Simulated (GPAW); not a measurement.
# HfC (P6_3/mmc) in GPAW: further runs

Aim: see how the results for HfC move with the level of theory and the settings. Levels: PBEsol+D3(BJ), PBEsol+D3(BJ)+ATM, PBEsol+D4. Tasks: relaxation of cell and atoms.

All numbers are computed with GPAW 26.7.0; they aren't measurements. Logs are shortened: lines on timing, memory, paths and dates and some standing lists are left out, and cuts for length are marked. The log counts tension as positive stress, the text compression.

## 1. The structure

It takes space group P6_3/mmc (No. 194, hexagonal). The conventional cell has a = 3.343 Å, b = 3.343 Å, c = 5.203 Å, α = 90.00°, β = 90.00°, γ = 120.00°. Hf (site symmetry -6m2) has 6 C at 2.33 Å as nearest neighbours. C (site symmetry -3m) is surrounded by 6 Hf at 2.33 Å and 2 C at 2.60 Å.

The cell comes from a database or a generator and needn't be the stable form of this composition.

## 2. Relaxation of cell and atoms, PBEsol+D3(BJ)

The input, run.py:

```python
from ase import Atoms
from ase.calculators.mixing import SumCalculator
from ase.filters import FrechetCellFilter
from ase.io import write
from ase.optimize import BFGS
from dftd3.ase import DFTD3
from gpaw import GPAW, PW, setup_paths

setup_paths.insert(0, '.')

atoms = Atoms(['Hf', 'Hf', 'C', 'C'],
              cell=[[3.3428660531, 0.0, 0.0],
                    [-1.6714330265, 2.8950069234, 0.0],
                    [0.0, 0.0, 5.202714]],
              scaled_positions=[[0.3333333333, 0.6666666667, 0.25],
                                [0.6666666667, 0.3333333333, 0.75],
                                [0.0, 0.0, 0.5],
                                [0.0, 0.0, 0.0]],
              pbc=True)

calc = GPAW(mode=PW(800),
            xc='PBEsol',
            kpts={'size': (6, 6, 4), 'gamma': True},
            occupations={'name': 'fermi-dirac', 'width': 0.05},
            nbands=31,
            convergence={'density': 1e-05, 'forces': 0.0001},
            maxiter=150,
            txt='gpaw.txt')
atoms.calc = SumCalculator([calc, DFTD3(method='pbesol', damping='d3bj')])
opt = BFGS(FrechetCellFilter(atoms), trajectory='relax.traj', logfile='-')
done = opt.run(fmax=0.02, steps=60)
calc.write('gs.gpw')
write('result.traj', atoms)
print('Converged:', done)
print('Cell:', atoms.cell.cellpar().round(4))
print('Volume:', round(atoms.get_volume(), 4))
print(atoms.get_scaled_positions().round(5))
```

Potentials or basis: PAW data sets generated in the run's folder for this functional, pw.

The run is started by

```sh
gpaw-setup -f PBEsol C Hf
OMP_NUM_THREADS=1 python run.py
```

gpaw.txt:

```text
__  _  _
 | _ |_)|_||  |
 |__||  | ||/\| - 26.7.0

Input parameters:
  mode=PW(ecut=800.0),
  convergence={'density': 1e-05, 'forces': 0.0001},
  kpts=MonkhorstPack(size=(6, 6, 4), gamma=True),
  maxiter=150,
  nbands=31,
  occupations=Occupations(name='fermi-dirac', width=0.05),
  xc=XC(name='PBEsol')

Diagonalizing LCAO Hamiltonian
Converting LCAO to pw mode

            Hf

       C Hf

       C

Atoms  # Å, Bohr magnetons
|   | symbol |         x |        y |        z |    initial magnetic moments |
|---|--------|-----------|----------|----------|-----------------------------|
| 0 |     Hf | -0.000000 | 1.930005 | 1.300679 | ( 0.0000,  0.0000,  0.0000) |
| 1 |     Hf |  1.671433 | 0.965002 | 3.902036 | ( 0.0000,  0.0000,  0.0000) |
| 2 |      C |  0.000000 | 0.000000 | 2.601357 | ( 0.0000,  0.0000,  0.0000) |
| 3 |      C |  0.000000 | 0.000000 | 0.000000 | ( 0.0000,  0.0000,  0.0000) |

Unit cell  # Å
| periodic |         x |        y |        z |  lengths |     angles |
|----------|-----------|----------|----------|----------|------------|
|      yes |  3.342866 | 0.000000 | 0.000000 | 3.342866 |  90.000000 |
|      yes | -1.671433 | 2.895007 | 0.000000 | 3.342866 |  90.000000 |
|      yes |  0.000000 | 0.000000 | 5.202714 | 5.202714 | 120.000000 |

Number of symmetries: 12
Symmetry operations  # r_c * U_cc + t_c -> r_c
|    | kind |            matrix            |
|----|------|------------------------------|
|  0 |  σ   |  1, 1, 0,  0,-1, 0,  0, 0, 1 |
|  1 |  S6  |  1, 1, 0, -1, 0, 0,  0, 0,-1 |
|  2 |  E   |  1, 0, 0,  0, 1, 0,  0, 0, 1 |
|  3 |  C2  |  1, 0, 0, -1,-1, 0,  0, 0,-1 |
|  4 |  C2  |  0, 1, 0,  1, 0, 0,  0, 0,-1 |
|  5 |  C3  |  0, 1, 0, -1,-1, 0,  0, 0, 1 |
|  6 |  S6  |  0,-1, 0,  1, 1, 0,  0, 0,-1 |
|  7 |  σ   |  0,-1, 0, -1, 0, 0,  0, 0, 1 |
|  8 |  σ   | -1, 0, 0,  1, 1, 0,  0, 0, 1 |
|  9 |  i   | -1, 0, 0,  0,-1, 0,  0, 0,-1 |
| 10 |  C3  | -1,-1, 0,  1, 0, 0,  0, 0, 1 |
| 11 |  C2  | -1,-1, 0,  0, 1, 0,  0, 0,-1 |
[... 134 lines left out ...]
SCF iterations
|iter     | |      energy | eigst |  dens |force |
|---------|-|-------------|-------|-------|------|
|iter:   1| |  -41.842507 | -0.18 |       |      |
|iter:   2| |  -40.781317 | -2.17 | -0.84 |      |
|iter:   3| |  -38.625955 | -1.34 | -0.92 |      |
|iter:   4| |  -38.625166 | -2.81 | -1.57 |      |
|iter:   5| |  -38.640798c| -3.09 | -1.82 |      |
|iter:   6| |  -38.641090c| -4.85 | -2.81 |      |
|iter:   7| |  -38.641116c| -5.67 | -3.43 |      |
|iter:   8| |  -38.641100c| -6.24 | -3.65 |      |
|iter:   9| |  -38.641101c| -7.58c| -4.18 |      |
|iter:  10| |  -38.641101c| -8.03c| -4.96 |      |
|iter:  11| |  -38.641101c| -8.92c| -5.71c|      |
|iter:  12| |  -38.641101c|-10.07c| -6.41c|-5.65c|

Converged in 12 steps
Energy contributions relative to reference atoms: (reference = -821570.674565)

Energy contributions:
  Kinetic:          32.295627
  Coulomb:         -33.679268
  Zero:             -0.803239
  External:          0.000000
  Xc:              -36.450130
  Entropy:          -0.008186
  Spinorbit:         0.000000
  ----------------------------
  Free energy:     -38.645194
  Extrapolated:    -38.641101

dipole moment: (-6.650206, -11.518496, -10.350158)  # |e|*Ang

Fermi level: 10.937
Eigenvalues  # (at kpt = [0.000, 0.000, 0.000])
| band index |      eig [eV] | occ [0-2] |
|------------|---------------|-----------|
|          0 |       -49.975 |     2.000 |
|        ... |               |           |
|          7 |       -18.580 |     2.000 |
|          8 |        -1.655 |     2.000 |
|          9 |         2.737 |     2.000 |
|         10 |         4.416 |     2.000 |
|         11 |         8.189 |     2.000 |
|         12 |         8.189 |     2.000 |
[... 8 lines left out ...]
|         21 |        14.738 |     0.000 |
|         22 |        15.329 |     0.000 |
|        ... |               |           |
|         30 |        25.216 |     0.000 |

No gap
No difference between direct/indirect transitions

Stress tensor  # eV/Ang^3
|         x |         y |        z |
|-----------|-----------|----------|
|  0.049197 | -0.000000 | 0.000000 |
| -0.000000 |  0.049197 | 0.000000 |
|  0.000000 |  0.000000 | 0.018522 |

Forces  # eV/Ang
|        x |        y |        z |
|----------|----------|----------|
|  0.00000 |  0.00000 | -0.00000 |  # Hf   0
|  0.00000 | -0.00000 |  0.00000 |  # Hf   1
| -0.00000 | -0.00000 |  0.00000 |  # C    2
|  0.00000 | -0.00000 |  0.00000 |  # C    3

Interpolating wave functions to new cell

            Hf

       C Hf

       C

Atoms  # Å, Bohr magnetons
|   | symbol |         x |         y |        z |    initial magnetic moments |
|---|--------|-----------|-----------|----------|-----------------------------|
| 0 |     Hf | -0.000000 |  1.923213 | 1.297907 | ( 0.0000,  0.0000,  0.0000) |
| 1 |     Hf |  1.665551 |  0.961607 | 3.893722 | ( 0.0000,  0.0000,  0.0000) |
| 2 |      C | -0.000000 |  0.000000 | 2.595815 | ( 0.0000,  0.0000,  0.0000) |
| 3 |      C | -0.000000 | -0.000000 | 0.000000 | ( 0.0000,  0.0000,  0.0000) |

Unit cell  # Å
| periodic |         x |         y |         z |  lengths |     angles |
|----------|-----------|-----------|-----------|----------|------------|
|      yes |  3.331103 |  0.000000 | -0.000000 | 3.331103 |  90.000000 |
|      yes | -1.665551 |  2.884820 | -0.000000 | 3.331103 |  90.000000 |
|      yes | -0.000000 | -0.000000 |  5.191630 | 5.191630 | 120.000000 |

Number of symmetries: 12
Symmetry operations  # r_c * U_cc + t_c -> r_c
|    | kind |            matrix            |
|----|------|------------------------------|
|  0 |  σ   |  1, 1, 0,  0,-1, 0,  0, 0, 1 |
|  1 |  S6  |  1, 1, 0, -1, 0, 0,  0, 0,-1 |
|  2 |  E   |  1, 0, 0,  0, 1, 0,  0, 0, 1 |
|  3 |  C2  |  1, 0, 0, -1,-1, 0,  0, 0,-1 |
|  4 |  C2  |  0, 1, 0,  1, 0, 0,  0, 0,-1 |
|  5 |  C3  |  0, 1, 0, -1,-1, 0,  0, 0, 1 |
|  6 |  S6  |  0,-1, 0,  1, 1, 0,  0, 0,-1 |
|  7 |  σ   |  0,-1, 0, -1, 0, 0,  0, 0, 1 |
|  8 |  σ   | -1, 0, 0,  1, 1, 0,  0, 0, 1 |
|  9 |  i   | -1, 0, 0,  0,-1, 0,  0, 0,-1 |
| 10 |  C3  | -1,-1, 0,  1, 0, 0,  0, 0, 1 |
| 11 |  C2  | -1,-1, 0,  0, 1, 0,  0, 0,-1 |
[... 619 lines left out ...]
convergence criteria:
- Maximum integral of absolute [dens]ity change: 1e-05 electrons / valence electron
- Maximum change in the atomic [forces] across last 2 cycles: 0.0001 eV/Ang OR
Maximum error relative to the maximum force is below inf
- Maximum [total energy] change in last 3 cyles: 0.0005 eV / valence electron
- Maximum integral of absolute [eigenst]ate change: 4e-08 eV^2 / valence electron
maximum number of iterations: 150

SCF iterations
|iter     | |      energy | eigst |  dens |force |
|---------|-|-------------|-------|-------|------|
|iter:   1| |  -38.654643 | -3.30 |       |      |
|iter:   2| |  -38.654621 | -6.09 | -3.08 |      |
|iter:   3| |  -38.654499c| -5.21 | -3.11 |      |
|iter:   4| |  -38.654502c| -6.64 | -3.96 |      |
|iter:   5| |  -38.654503c| -7.65c| -4.42 |      |
|iter:   6| |  -38.654504c| -8.04c| -4.92 |      |
|iter:   7| |  -38.654504c| -8.57c| -5.55c|      |
|iter:   8| |  -38.654504c| -9.36c| -5.76c|-3.83 |
|iter:   9| |  -38.654504c| -9.80c| -6.14c|-4.62c|

Converged in 9 steps
Energy contributions relative to reference atoms: (reference = -821570.674565)

Energy contributions:
  Kinetic:          48.814286
  Coulomb:         -47.408009
  Zero:             -0.797201
  External:          0.000000
  Xc:              -39.259801
  Entropy:          -0.007559
  Spinorbit:         0.000000
  ----------------------------
  Free energy:     -38.658283
  Extrapolated:    -38.654504

dipole moment: (-6.526711, -11.304595, -10.245205)  # |e|*Ang
[... 945 lines left out ...]
convergence criteria:
- Maximum integral of absolute [dens]ity change: 1e-05 electrons / valence electron
- Maximum change in the atomic [forces] across last 2 cycles: 0.0001 eV/Ang OR
Maximum error relative to the maximum force is below inf
- Maximum [total energy] change in last 3 cyles: 0.0005 eV / valence electron
- Maximum integral of absolute [eigenst]ate change: 4e-08 eV^2 / valence electron
maximum number of iterations: 150

SCF iterations
|iter     | |      energy | eigst |  dens |force |
|---------|-|-------------|-------|-------|------|
|iter:   1| |  -38.659685 | -3.66 |       |      |
|iter:   2| |  -38.659679 | -6.54 | -3.31 |      |
|iter:   3| |  -38.659645c| -5.70 | -3.34 |      |
|iter:   4| |  -38.659646c| -7.17 | -4.13 |      |
|iter:   5| |  -38.659647c| -8.33c| -4.56 |      |
|iter:   6| |  -38.659647c| -8.79c| -5.44c|      |
|iter:   7| |  -38.659647c| -9.16c| -5.66c|-3.67 |
|iter:   8| |  -38.659647c|-10.06c| -6.23c|-4.88c|

Converged in 8 steps
Energy contributions relative to reference atoms: (reference = -821570.674565)

Energy contributions:
  Kinetic:          48.246009
  Coulomb:         -46.937417
  Zero:             -0.795939
  External:          0.000000
  Xc:              -39.168827
  Entropy:          -0.006946
  Spinorbit:         0.000000
  ----------------------------
  Free energy:     -38.663120
  Extrapolated:    -38.659647

dipole moment: (-6.509246, -11.274346, -10.315681)  # |e|*Ang

Fermi level: 11.470
Eigenvalues  # (at kpt = [0.000, 0.000, 0.000])
| band index |      eig [eV] | occ [0-2] |
|------------|---------------|-----------|
|          0 |       -49.204 |     2.000 |
|        ... |               |           |
|          7 |       -17.813 |     2.000 |
|          8 |        -1.282 |     2.000 |
|          9 |         3.306 |     2.000 |
|         10 |         4.760 |     2.000 |
|         11 |         8.741 |     2.000 |
|         12 |         8.741 |     2.000 |
[... 16 lines left out ...]
Stress tensor  # eV/Ang^3
|         x |         y |         z |
|-----------|-----------|-----------|
| -0.031527 |  0.000000 | -0.000000 |
|  0.000000 | -0.031527 |  0.000000 |
| -0.000000 |  0.000000 | -0.031070 |

Forces  # eV/Ang
|        x |        y |        z |
|----------|----------|----------|
| -0.00000 | -0.00000 |  0.00001 |  # Hf   0
|  0.00000 | -0.00000 | -0.00001 |  # Hf   1
|  0.00000 |  0.00000 |  0.00000 |  # C    2
|  0.00000 |  0.00000 |  0.00000 |  # C    3

# Writing to gs.gpw (mode='')
```

Wall time 4.6 min (1 thread of Arm Neoverse V1, shared host); peak memory 0.33 GiB.

Results:

```yaml
Free_energy: -40.1847 eV
Relaxed_volume: 12.04 Å³/atom
Relaxed_cell: a = 3.274 Å, b = 3.274 Å, c = 5.188 Å, α = 90.00°, β = 90.00°, γ = 120.00°
Space_group_after_relaxing_to_0.05_Å: P6_3/mmc (No. 194)
Energy_gained_by_relaxing: 21.5 meV/atom
Ionic_steps: 8
Pressure_after_relaxing: -0.1 GPa
Band_gap_on_the_k_mesh: none (metal or under the smearing width)
Dispersion_energy_per_atom: -0.380 eV
```

The path:
```csv
step,energy change (eV),largest force (eV/Å),pressure (GPa),volume (Å³)
1,0.0000,0.0000,-10.91,50.35
2,-0.0293,0.0000,-8.86,49.89
3,-0.0823,0.0000,0.77,47.98
4,-0.0830,0.0000,0.27,48.07
5,-0.0843,0.0000,-0.31,48.18
6,-0.0855,0.0000,-0.60,48.24
7,-0.0858,0.0000,-0.34,48.20
8,-0.0859,0.0000,-0.06,48.15
```

Final structure:
```xyz
4
Lattice="3.2736 0.0000 0.0000 -1.6368 2.8350 0.0000 0.0000 0.0000 5.1878" Properties=species:S:1:pos:R:3 pbc="T T T"
Hf    0.0000    1.8900    1.2970
Hf    1.6368    0.9450    3.8909
C     0.0000    0.0000    2.5939
C     0.0000    0.0000    0.0000
```

Caveat: the k mesh is coarse (spacing up to 0.36 Å⁻¹), so the values aren't converged; the real-space grid changes only in steps as the cell moves; pairwise dispersion overbinds metals, which lowers pressure and volume.

## 3. Relaxation of cell and atoms, PBEsol+D3(BJ)+ATM

run.py: that of step 2 with these lines changed.

```diff
@@ -28,3 +28,3 @@
             txt='gpaw.txt')
-atoms.calc = SumCalculator([calc, DFTD3(method='pbesol', damping='d3bj')])
+atoms.calc = SumCalculator([calc, DFTD3(damping='d3bj', params_tweaks=dict(method='pbesol', atm=True))])
 opt = BFGS(FrechetCellFilter(atoms), trajectory='relax.traj', logfile='-')
```

Potentials or basis: PAW data sets generated in the run's folder for this functional, pw.

The run is started by

```sh
gpaw-setup -f PBEsol C Hf
OMP_NUM_THREADS=1 python run.py
```

gpaw.txt:

```text
__  _  _
 | _ |_)|_||  |
 |__||  | ||/\| - 26.7.0

Input parameters:
  mode=PW(ecut=800.0),
  convergence={'density': 1e-05, 'forces': 0.0001},
  kpts=MonkhorstPack(size=(6, 6, 4), gamma=True),
  maxiter=150,
  nbands=31,
  occupations=Occupations(name='fermi-dirac', width=0.05),
  xc=XC(name='PBEsol')

Diagonalizing LCAO Hamiltonian
Converting LCAO to pw mode

            Hf

       C Hf

       C

Atoms  # Å, Bohr magnetons
|   | symbol |         x |        y |        z |    initial magnetic moments |
|---|--------|-----------|----------|----------|-----------------------------|
| 0 |     Hf | -0.000000 | 1.930005 | 1.300679 | ( 0.0000,  0.0000,  0.0000) |
| 1 |     Hf |  1.671433 | 0.965002 | 3.902036 | ( 0.0000,  0.0000,  0.0000) |
| 2 |      C |  0.000000 | 0.000000 | 2.601357 | ( 0.0000,  0.0000,  0.0000) |
| 3 |      C |  0.000000 | 0.000000 | 0.000000 | ( 0.0000,  0.0000,  0.0000) |

Unit cell  # Å
| periodic |         x |        y |        z |  lengths |     angles |
|----------|-----------|----------|----------|----------|------------|
|      yes |  3.342866 | 0.000000 | 0.000000 | 3.342866 |  90.000000 |
|      yes | -1.671433 | 2.895007 | 0.000000 | 3.342866 |  90.000000 |
|      yes |  0.000000 | 0.000000 | 5.202714 | 5.202714 | 120.000000 |

Number of symmetries: 12
Symmetry operations  # r_c * U_cc + t_c -> r_c
|    | kind |            matrix            |
|----|------|------------------------------|
|  0 |  σ   |  1, 1, 0,  0,-1, 0,  0, 0, 1 |
|  1 |  S6  |  1, 1, 0, -1, 0, 0,  0, 0,-1 |
[... 1219 lines left out ...]
| 3 |      C | -0.000000 | -0.000000 | -0.000000 | ( 0.0000,  0.0000,  0.0000) |

Unit cell  # Å
| periodic |         x |        y |         z |  lengths |     angles |
|----------|-----------|----------|-----------|----------|------------|
|      yes |  3.281992 | 0.000000 |  0.000000 | 3.281992 |  90.000000 |
|      yes | -1.640996 | 2.842288 | -0.000000 | 3.281992 |  90.000000 |
|      yes |  0.000000 | 0.000000 |  5.187468 | 5.187468 | 120.000000 |

Number of symmetries: 12
Symmetry operations  # r_c * U_cc + t_c -> r_c
|    | kind |            matrix            |
|----|------|------------------------------|
|  0 |  σ   |  1, 1, 0,  0,-1, 0,  0, 0, 1 |
|  1 |  S6  |  1, 1, 0, -1, 0, 0,  0, 0,-1 |
|  2 |  E   |  1, 0, 0,  0, 1, 0,  0, 0, 1 |
|  3 |  C2  |  1, 0, 0, -1,-1, 0,  0, 0,-1 |
|  4 |  C2  |  0, 1, 0,  1, 0, 0,  0, 0,-1 |
|  5 |  C3  |  0, 1, 0, -1,-1, 0,  0, 0, 1 |
|  6 |  S6  |  0,-1, 0,  1, 1, 0,  0, 0,-1 |
|  7 |  σ   |  0,-1, 0, -1, 0, 0,  0, 0, 1 |
|  8 |  σ   | -1, 0, 0,  1, 1, 0,  0, 0, 1 |
[... 628 lines left out ...]
SCF iterations
|iter     | |      energy | eigst |  dens |force |
|---------|-|-------------|-------|-------|------|
|iter:   1| |  -38.664166 | -3.92 |       |      |
|iter:   2| |  -38.664162 | -6.74 | -3.40 |      |
|iter:   3| |  -38.664139c| -5.86 | -3.43 |      |
|iter:   4| |  -38.664140c| -7.28 | -4.25 |      |
|iter:   5| |  -38.664140c| -8.46c| -4.68 |      |
|iter:   6| |  -38.664140c| -8.98c| -5.60c|      |
|iter:   7| |  -38.664140c| -9.27c| -5.69c|-3.68 |
|iter:   8| |  -38.664140c|-10.19c| -6.34c|-5.03c|

Converged in 8 steps
Energy contributions relative to reference atoms: (reference = -821570.674565)

Energy contributions:
  Kinetic:          47.095319
  Coulomb:         -45.983047
  Zero:             -0.796353
  External:          0.000000
  Xc:              -38.976595
  Entropy:          -0.006931
  Spinorbit:         0.000000
  ----------------------------
  Free energy:     -38.667606
  Extrapolated:    -38.664140
[... 38 lines left out ...]
Forces  # eV/Ang
|        x |        y |        z |
|----------|----------|----------|
|  0.00000 | -0.00000 |  0.00001 |  # Hf   0
| -0.00000 |  0.00000 | -0.00001 |  # Hf   1
|  0.00000 |  0.00000 |  0.00000 |  # C    2
|  0.00000 | -0.00000 |  0.00000 |  # C    3

# Writing to gs.gpw (mode='')
```

Run time: 4.8 min. Hardware: 1 thread of Arm Neoverse V1, shared host; peak memory 0.34 GiB.

Results:

- Free energy: -40.0577 eV
- Relaxed volume: 12.07 Å³/atom
- Relaxed cell: a = 3.277 Å, b = 3.277 Å, c = 5.193 Å, α = 90.00°, β = 90.00°, γ = 120.00°
- Space group after relaxing (to 0.05 Å): P6_3/mmc (No. 194)
- Energy gained by relaxing: 18.9 meV/atom
- Ionic steps: 8
- Pressure after relaxing: 0.0 GPa
- Band gap on the k mesh: none (metal or under the smearing width)
- Dispersion energy per atom: -0.348 eV

The path:
| step | energy change (eV) | largest force (eV/Å) | pressure (GPa) | volume (Å³) |
| --- | --- | --- | --- | --- |
| 1 | 0.0000 | 0.0000 | -10.17 | 50.35 |
| 2 | -0.0256 | 0.0000 | -8.25 | 49.92 |
| 3 | -0.0719 | 0.0000 | 0.72 | 48.14 |
| 4 | -0.0726 | 0.0000 | 0.30 | 48.22 |
| 5 | -0.0740 | 0.0000 | -0.37 | 48.35 |
| 6 | -0.0752 | 0.0000 | -0.57 | 48.39 |
| 7 | -0.0755 | 0.0000 | -0.28 | 48.34 |
| 8 | -0.0754 | 0.0000 | -0.04 | 48.30 |

Final structure:
```cif
data_structure
_symmetry_space_group_name_H-M 'P 1'
_symmetry_Int_Tables_number 1
_cell_length_a 3.2769
_cell_length_b 3.2769
_cell_length_c 5.1935
_cell_angle_alpha 90.000
_cell_angle_beta 90.000
_cell_angle_gamma 120.000
_cell_volume 48.30
loop_
_atom_site_label
_atom_site_type_symbol
_atom_site_fract_x
_atom_site_fract_y
_atom_site_fract_z
_atom_site_occupancy
Hf1 Hf 0.33333 0.66667 0.25000 1
Hf2 Hf 0.66667 0.33333 0.75000 1
C1 C 0.00000 0.00000 0.50000 1
C2 C 0.00000 0.00000 0.00000 1
```

Levels at points of the mesh, in eV from the Fermi level:
```csv
k point,band 13,band 14,band 15,band 16,band 17,band 18,band 19,band 20
"(0.00, 0.00, 0.00)",-2.72,-0.79,-0.79,1.32,1.82,1.82,2.44,2.44
"(0.00, 0.00, 0.50)",-2.28,-2.28,-2.28,-2.28,4.45,4.45,4.45,4.45
"(0.50, 0.50, 0.00)",-3.18,-3.07,-1.50,-0.60,1.74,4.87,5.36,5.38
"(0.50, 0.50, 0.50)",-2.85,-2.85,-2.01,-2.01,1.72,1.72,5.39,5.39
```

Caveat: the k mesh is coarse (spacing up to 0.36 Å⁻¹), so the values aren't converged; the real-space grid changes only in steps as the cell moves; pairwise dispersion overbinds metals, which lowers pressure and volume. The run has no spin-orbit coupling, so splittings on Hf are missing.

[end of part 1 of 2]
